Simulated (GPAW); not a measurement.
# CrB (Cmcm) in GPAW: equation of state

Aim: energy against volume of CrB in PBEsol, for its equilibrium volume and stiffness.

Program: GPAW 26.7.0. These are calculated values, not measurements. Logs are shortened: lines on timing, memory, paths and dates and some standing lists are left out, and cuts for length are marked. The log counts tension as positive stress, the text compression.

**1. The crystal as given**

Symmetry: Cmcm, No. 63, orthorhombic system. Conventional cell: a = 2.969 Å, b = 7.858 Å, c = 2.932 Å, α = 90.00°, β = 90.00°, γ = 90.00°. Around Cr (site symmetry m2m) lie 7 B at 2.18 to 2.28 Å. B (site symmetry m2m) has 2 B at 1.79 Å as nearest neighbours.

**2. Equation of state, PBEsol, collinear spin, ferromagnetic start**

run.py reads:

```python
from ase import Atoms
from ase.eos import EquationOfState
from ase.io import Trajectory
from ase.units import GPa
from ase.parallel import parprint
from gpaw import GPAW, PW, setup_paths

setup_paths.insert(0, '.')

atoms = Atoms(['Cr', 'Cr', 'B', 'B'],
              cell=[[1.4845, -3.929, 0.0],
                    [1.4845, 3.929, 0.0],
                    [0.0, 0.0, 2.932]],
              scaled_positions=[[0.1445, 0.8555, 0.25],
                                [0.8555, 0.1445, 0.75],
                                [0.435, 0.565, 0.25],
                                [0.565, 0.435, 0.75]],
              pbc=True)
atoms.set_initial_magnetic_moments([3.0, 3.0, 0.0, 0.0])

traj = Trajectory('eos.traj', 'w')
volumes, energies = [], []
for x in [0.94, 0.96, 0.98, 1.0, 1.02, 1.04, 1.06]:
    a = atoms.copy()
    a.set_cell(atoms.cell * x**(1 / 3), scale_atoms=True)
    calc = GPAW(mode=PW(800),
                xc='PBEsol',
                kpts={'size': (10, 10, 9), 'gamma': True},
                occupations={'name': 'fermi-dirac', 'width': 0.05},
                nbands=23,
                convergence={'density': 1e-05, 'energy': 1e-05},
                maxiter=150,
                txt=f'eos-{x:.2f}.txt')
    a.calc = calc
    energies.append(a.get_potential_energy(force_consistent=True))
    volumes.append(a.get_volume())
    p = -a.get_stress()[:3].mean() / GPa
    calc.write(f'eos-{x:.2f}.gpw')
    traj.write(a)
    parprint(f'{x:.2f} {volumes[-1]:10.4f} A^3 {energies[-1]:14.6f} eV {p:9.3f} GPa', flush=True)

v0, e0, B = EquationOfState(volumes, energies, eos='birchmurnaghan').fit()
parprint(f'V0 = {v0:.4f} A^3, E0 = {e0:.6f} eV, B0 = {B / GPa:.2f} GPa')
```

Potentials or basis: PAW data sets generated in the run's folder for this functional, pw.

Command:

```console
gpaw-setup -f PBEsol B Cr
OMP_NUM_THREADS=1 mpirun -n 4 gpaw python run.py
```

Log:

```text
__  _  _
 | _ |_)|_||  |
 |__||  | ||/\| - 26.7.0

Input parameters:
  mode=PW(ecut=800.0),
  convergence={'density': 1e-05, 'energy': 1e-05},
  kpts=MonkhorstPack(size=(10, 10, 9), gamma=True),
  maxiter=150,
  nbands=23,
  occupations=Occupations(name='fermi-dirac', width=0.05),
  xc=XC(name='PBEsol')

Diagonalizing LCAO Hamiltonian
Converting LCAO to pw mode

         B Cr
       CrB

Atoms  # Å, Bohr magnetons
|   | symbol |        x |         y |        z |    initial magnetic moments |
|---|--------|----------|-----------|----------|-----------------------------|
| 0 |     Cr | 1.464437 |  2.755764 | 0.723093 | ( 0.0000,  0.0000,  3.0000) |
| 1 |     Cr | 1.464437 | -2.755764 | 2.169280 | ( 0.0000,  0.0000,  3.0000) |
| 2 |      B | 1.464437 |  0.503867 | 0.723093 | ( 0.0000,  0.0000,  0.0000) |
| 3 |      B | 1.464437 | -0.503867 | 2.169280 | ( 0.0000,  0.0000,  0.0000) |

Unit cell  # Å
| periodic |        x |         y |        z |  lengths |     angles |
|----------|----------|-----------|----------|----------|------------|
|      yes | 1.464437 | -3.875899 | 0.000000 | 4.143328 |  90.000000 |
|      yes | 1.464437 |  3.875899 | 0.000000 | 4.143328 |  90.000000 |
|      yes | 0.000000 |  0.000000 | 2.892374 | 2.892374 | 138.603710 |

Number of symmetries: 4
Symmetry operations  # r_c * U_cc + t_c -> r_c
|   | kind |            matrix            |
|---|------|------------------------------|
| 0 |  E   |  1, 0, 0,  0, 1, 0,  0, 0, 1 |
| 1 |  C2  |  0, 1, 0,  1, 0, 0,  0, 0,-1 |
| 2 |  σ   |  0,-1, 0, -1, 0, 0,  0, 0, 1 |
| 3 |  i   | -1, 0, 0,  0,-1, 0,  0, 0,-1 |

BZ-sampling:
  Number of BZ points: 900
  Number of IBZ points: 251

  Monkhorst-Pack size: [10, 10, 9]
  Monkhorst-Pack shift: [0.05, 0.05, 0.0]

K-points  # in reciprocal-cell coordinates
|     |                                coordinates |     weight |
|-----|--------------------------------------------|------------|
|   0 | (  0.00000000,   0.00000000,   0.00000000) | 0.00111111 |
|   1 | (  0.00000000,   0.00000000,   0.11111111) | 0.00222222 |
|   2 | (  0.00000000,   0.00000000,   0.22222222) | 0.00222222 |
|   3 | (  0.00000000,   0.00000000,   0.33333333) | 0.00222222 |
|   4 | (  0.00000000,   0.00000000,   0.44444444) | 0.00222222 |
|   5 | (  0.10000000,  -0.10000000,  -0.44444444) | 0.00222222 |
|   6 | (  0.10000000,  -0.10000000,  -0.33333333) | 0.00222222 |
|   7 | (  0.10000000,  -0.10000000,  -0.22222222) | 0.00222222 |
|   8 | (  0.10000000,  -0.10000000,  -0.11111111) | 0.00222222 |
|   9 | (  0.10000000,  -0.10000000,   0.00000000) | 0.00222222 |
| ... |                                            |            |
| 250 | (  0.50000000,   0.50000000,   0.44444444) | 0.00222222 |

Plane wave coefficients: 1707
Cutoff: 800.0 eV

Spin-components: 2 (collinear spins)
Bands:           23
Projectors:      22
Spin-degeneracy: 1
Datatype:        complex128

Parallelization:
  kpt:    4
  domain: 1
  band:   1

Density:
  Valence electrons: 18.0
  Components: 2
  Grid points: [28 28 20]
  Charge: 0.0  # |e|

Potential:
  Grid points: [28 28 20]

species:
  Cr:
    name:    Chromium
    Z:       24.0
    valence: 6
    core:    18
    charge:  0.0  # [|e|]
    compensation charges:
      type: gauss
      rc: 0.35  # [Å]
      lmax: 2
    cutoffs:
      filter: 2.14  # [Å]
      core: 3.04  # [Å]
    projectors
    | kind |    occ | energy [eV] | rcut [Å] |
    |------|--------|-------------|----------|
    |   4s |  1.000 |      -4.015 |    1.164 |
    |   4p |  0.000 |      -0.955 |    1.217 |
    |   3d |  5.000 |      -2.928 |    1.111 |
    |    s |        |      23.196 |    1.164 |
    |    p |        |      26.257 |    1.217 |
    |    d |        |      24.283 |    1.111 |

    Using partial waves for Cr as LCAO basis

  B:
    name:    Boron
    Z:       5.0
    valence: 3
    core:    2
    charge:  0.0  # [|e|]
    compensation charges:
      type: gauss
      rc: 0.20  # [Å]
      lmax: 2
    cutoffs:
      filter: 1.14  # [Å]
      core: 1.42  # [Å]
    projectors
    | kind |    occ | energy [eV] | rcut [Å] |
    |------|--------|-------------|----------|
    |   2s |  2.000 |      -9.361 |    0.635 |
    |   2p |  1.000 |      -3.555 |    0.635 |
    |    s |        |      17.850 |    0.635 |
    |    p |        |      23.657 |    0.635 |
    |    d |        |       0.000 |    0.635 |

    Using partial waves for B as LCAO basis

Reference energy: -58437.962914  # eV

eigensolver:
  PPCG
  Converge bands: occupied
  niter=2

density mixing:
  MSR1-Mixer
  Pratt-step length: 0.05
  Maximum mixing coefficient: 0.75
  Old densities: 10
  SVD Regularization: 0.005
  Good broyden scale: 1.0
  Trust region scale: 1.0
  Backstep threshold: 4.0
  History deletion threshold: 6.0
  Fourier metric: weight=20.0, sigma=0.015

occupation numbers:
  Fermi-Dirac:
    width: 0.0500  # eV

poisson solver:
  ecut: 6400.0  # eV

xc functional:
  name: PBEsol with 2 nearest neighbor stencil

convergence criteria:
- Maximum integral of absolute [dens]ity change: 1e-05 electrons / valence electron
- Maximum [total energy] change in last 3 cyles: 1e-05 eV / valence electron
- Maximum integral of absolute [eigenst]ate change: 4e-08 eV^2 / valence electron
maximum number of iterations: 150

SCF iterations
|iter     | |      energy | eigst |  dens |  magmom |
|---------|-|-------------|-------|-------|---------|
|iter:   1| |  -36.334667 | +0.33 |       |  +5.9902|
|iter:   2| |  -36.000103 | -1.64 | -0.47 |  +5.8011|
|iter:   3| |  -35.990172 | -1.39 | -0.51 |  +4.0261|
|iter:   4| |  -36.308330 | -2.09 | -0.87 |  +2.8383|
|iter:   5| |  -36.504743 | -2.17 | -1.02 |  +1.1703|
|iter:   6| |  -36.554621 | -2.58 | -1.41 |  -0.0983|
|iter:   7| |  -36.589374 | -2.72 | -1.44 |  -0.1463|
|iter:   8| |  -36.595157 | -3.27 | -1.87 |  -0.0145|
|iter:   9| |  -36.595279 | -4.51 | -2.53 |  +0.0083|
|iter:  10| |  -36.595323c| -5.31 | -2.97 |  +0.0021|
|iter:  11| |  -36.595335c| -6.02 | -3.42 |  +0.0015|
|iter:  12| |  -36.595337c| -7.05 | -4.03 |  +0.0007|
|iter:  13| |  -36.595337c| -7.76c| -4.45 |  +0.0001|
|iter:  14| |  -36.595337c| -8.09c| -5.05c|  +0.0000|

Converged in 14 steps
Energy contributions relative to reference atoms: (reference = -58437.962914)

Energy contributions:
  Kinetic:         -16.451443
  Coulomb:           7.465114
  Zero:              0.557334
  External:          0.000000
  Xc:              -28.155132
  Entropy:          -0.022420
  Spinorbit:         0.000000
  ----------------------------
  Free energy:     -36.606548
  Extrapolated:    -36.595337

dipole moment: (0.000034, 0.000000, 0.000034)  # |e|*Ang

Total magnetic moment: (0.000000, 0.000000, 0.000033)

Local magnetic moments
|        x |        y |        z |
|----------|----------|----------|
| 0.000000 | 0.000000 | 0.000008 |  # Cr   0
| 0.000000 | 0.000000 | 0.000008 |  # Cr   1
| 0.000000 | 0.000000 | 0.000003 |  # B    2
| 0.000000 | 0.000000 | 0.000003 |  # B    3

Fermi level: 12.356
Eigenvalues  # (at kpt = [0.000, 0.000, 0.000])
| band index |      eig [eV] | occ [0-1] |      eig [eV] | occ [0-1] |
|------------|---------------|-----------|---------------|-----------|
|          0 |        -1.012 |     1.000 |        -1.012 |     1.000 |
|        ... |               |           |               |           |
|          2 |         8.439 |     1.000 |         8.439 |     1.000 |
|          3 |         8.662 |     1.000 |         8.662 |     1.000 |
|          4 |         8.936 |     1.000 |         8.936 |     1.000 |
|          5 |         9.143 |     1.000 |         9.143 |     1.000 |
|          6 |        10.518 |     1.000 |        10.518 |     1.000 |
|          7 |        11.548 |     1.000 |        11.548 |     1.000 |
|          8 |        12.086 |     0.996 |        12.086 |     0.996 |
|          9 |        12.236 |     0.918 |        12.236 |     0.918 |
|         10 |        12.716 |     0.001 |        12.716 |     0.001 |
|         11 |        12.975 |     0.000 |        12.975 |     0.000 |
|         12 |        13.546 |     0.000 |        13.546 |     0.000 |
|         13 |        16.469 |     0.000 |        16.469 |     0.000 |
|         14 |        17.348 |     0.000 |        17.348 |     0.000 |
|         15 |        18.254 |     0.000 |        18.254 |     0.000 |
|         16 |        21.389 |     0.000 |        21.389 |     0.000 |
|         17 |        21.526 |     0.000 |        21.525 |     0.000 |
|        ... |               |           |               |           |
|         22 |        24.756 |     0.000 |        24.756 |     0.000 |

No gap
No difference between direct/indirect transitions

Stress tensor  # eV/Ang^3
|        x |         y |         z |
|----------|-----------|-----------|
| 0.017558 |  0.000000 |  0.000000 |
| 0.000000 | -0.010067 | -0.000000 |
| 0.000000 | -0.000000 | -0.002076 |

# Writing to eos-0.96.gpw (mode='')
```

Run time: 15 min. Hardware: 4 MPI ranks of Arm Neoverse V2, shared host; peak memory 0.6 GiB.

Results:

```
Equilibrium volume                        : 8.21 Å³/atom
Bulk modulus at fixed shape and positions : 325 GPa
Pressure derivative of the bulk modulus   : 4.2
```

Energy against volume, from the lowest point:
| volume (Å³/atom) | energy (meV/atom) |
| --- | --- |
| 8.038 | 3.98 |
| 8.209 | 0.00 |
| 8.380 | 3.28 |
| 8.551 | 13.06 |
| 8.722 | 28.69 |
| 8.893 | 49.58 |
| 9.064 | 75.18 |

Caveat: the cell was scaled at fixed shape and fractional positions, which overstates the stiffness of a crystal with free parameters, most of all of layers and chains.
